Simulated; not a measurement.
Crystal: BaRuO3.

```
Ba Ru O
1.0
     4.06367    0.00000    0.00000
     0.00000    4.06367    0.00000
     0.00000    0.00000    4.06367
Ba Ru O
1 1 3
Direct
  0.00000 0.00000 0.00000
  0.50000 0.50000 0.50000
  0.00000 0.50000 0.50000
  0.50000 0.00000 0.50000
  0.50000 0.50000 0.00000
```

The cell is a database's computed one.

- Program: an electronic-structure code
- Task: relaxation of cell and atoms
- Functional: r2SCAN
- Potentials or basis: built-in PAW
- Cutoff: 500 eV (not typed: the program's choice for these potentials)
- k mesh: 7 × 7 × 7
- Occupations: fermi-dirac, width 0.05 eV
- Spin: no spin polarisation

At the start: volume 13.42 Å³/atom.

Where does the relaxation end?

It ends after 5 steps and the volume is 12.79 Å³/atom (-4.7 %); space group Pm-3m (No. 221, to 0.05 Å).

Step by step:
```tsv
step	energy change (eV)	largest force (eV/Å)	volume (Å³)
1	0.0000	0.0000	67.10
2	-0.0816	0.0000	63.38
3	-0.0841	0.0000	63.99
4	-0.0841	0.0000	63.94
5	-0.0825	0.0000	63.94
```

Final structure:
```
CELL_PARAMETERS angstrom
3.99868 0.00000 0.00000
0.00000 3.99868 0.00000
0.00000 0.00000 3.99868
ATOMIC_POSITIONS crystal
Ba 0.00000 0.00000 0.00000
Ru 0.50000 0.50000 0.50000
O 0.00000 0.50000 0.50000
O 0.50000 0.00000 0.50000
O 0.50000 0.50000 0.00000
```

Caveat: the plane-wave basis is chosen anew once the cell has moved, so the energies of steps on either side of that aren't comparable; the PAW data sets come from PBE, with cores solved anew for the run's functional, which leaves a small shift of forces and pressure.

Timing: a run of the r2SCAN cell relaxation behind this (5 atoms in its input) took 29 s on one thread of Intel Xeon at 2.3 GHz, with a peak memory of 0.55 GiB. The command was `dft run input.yaml --threads 1 --pin off --max-ram 3584MiB --backend cpu --events-out ev --progress --plain --runs-dir out`. The host was shared, and the program was a development build.
